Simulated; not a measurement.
The cell is LaYO₃ (Pnma) from a database of computed structures; cell and atoms were relaxed with r2SCAN. It is orthorhombic, Pnma (No. 62); a = 6.089 Å, b = 8.526 Å, c = 5.884 Å in the conventional setting, 15.27 Å³ an atom. La is surrounded by 6 O at 2.37–2.79 Å; Y is surrounded by 6 O at 2.24–2.29 Å; O is surrounded by 2 Y at 2.24–2.26 Å and 2 La at 2.38–2.79 Å; O is surrounded by 2 Y at 2.29 Å and 2 La at 2.37–2.53 Å.

```
La Y O
1.0
     6.08916    0.00000    0.00000
     0.00000    8.52637    0.00000
     0.00000    0.00000    5.88412
La Y O
4 4 12
Direct
  0.45097 0.25000 0.98430
  0.04903 0.75000 0.48430
  0.95097 0.25000 0.51570
  0.54903 0.75000 0.01570
  0.00000 0.00000 0.00000
  0.50000 0.00000 0.50000
  0.50000 0.50000 0.50000
  0.00000 0.50000 0.00000
  0.19378 0.06905 0.69198
  0.30622 0.93095 0.19198
  0.69378 0.43095 0.80802
  0.80622 0.56905 0.30802
  0.80622 0.93095 0.30802
  0.69378 0.06905 0.80802
  0.30622 0.56905 0.19198
  0.19378 0.43095 0.69198
  0.05950 0.25000 0.12962
  0.44050 0.75000 0.62962
  0.55950 0.25000 0.37038
  0.94050 0.75000 0.87038
```

3 runs of the program on this cell differ in the functional (and in the settings that go with it). Levels are in eV from each run's valence top; v1 is the last filled band, c1 the first empty one.

Run A, mean stress 0.0 GPa (compression positive):

| point | v4 | v3 | v2 | v1 | c1 | c2 |
| --- | --- | --- | --- | --- | --- | --- |
| Γ | -0.26 | -0.24 | -0.15 | -0.06 | 4.97 | 5.22 |
| X | -0.32 | -0.32 | -0.07 | -0.07 | 5.24 | 5.24 |
| S | -0.12 | -0.12 | -0.12 | -0.12 | 5.26 | 5.26 |
| Y | -0.25 | -0.25 | -0.20 | -0.20 | 5.18 | 5.18 |

Run B, mean stress -1.1 GPa (compression positive):

| point | v4 | v3 | v2 | v1 | c1 | c2 |
| --- | --- | --- | --- | --- | --- | --- |
| Γ | -0.28 | -0.26 | -0.15 | -0.05 | 6.40 | 6.44 |
| X | -0.32 | -0.32 | -0.07 | -0.07 | 6.71 | 6.71 |
| S | -0.12 | -0.12 | -0.12 | -0.12 | 6.62 | 6.62 |
| Y | -0.27 | -0.27 | -0.21 | -0.21 | 6.72 | 6.72 |

Run C, mean stress -1.0 GPa (compression positive):

| point | v4 | v3 | v2 | v1 | c1 | c2 |
| --- | --- | --- | --- | --- | --- | --- |
| Γ | -0.28 | -0.27 | -0.15 | -0.04 | 7.16 | 7.17 |
| X | -0.31 | -0.31 | -0.08 | -0.08 | 7.48 | 7.48 |
| S | -0.12 | -0.12 | -0.12 | -0.12 | 7.38 | 7.38 |
| Y | -0.27 | -0.27 | -0.21 | -0.21 | 7.48 | 7.48 |

Q: Match the runs to r2SCAN, HSE06, PBE0.

A: A is r2SCAN, B is HSE06, C is PBE0. In order of the gap: r2SCAN 4.97, HSE06 6.31, PBE0 7.07 eV. The stress vanishes for r2SCAN, which relaxed the cell.

No spin polarisation and no zero-point or thermal motion.

Spin-orbit coupling is left out.

The stress of a hybrid is loosely converged in these runs.

The meshes of the hybrids are coarse, so their gaps aren't converged to the digits shown.

Wall times with 20 atoms in the input: r2SCAN single point, 8.3 s; PBE band structure, 8.8 s; PBE relaxation, 22 s; r2SCAN relaxation, 37 s; HSE06 single point, 3.4 min; PBE0 single point, 4 min. They ran on one NVIDIA H100 GPU, with 2 threads of AMD EPYC 7R13 (Zen 3). Each time covers all that its run computed. The hosts were shared with other jobs. The program was a development build.
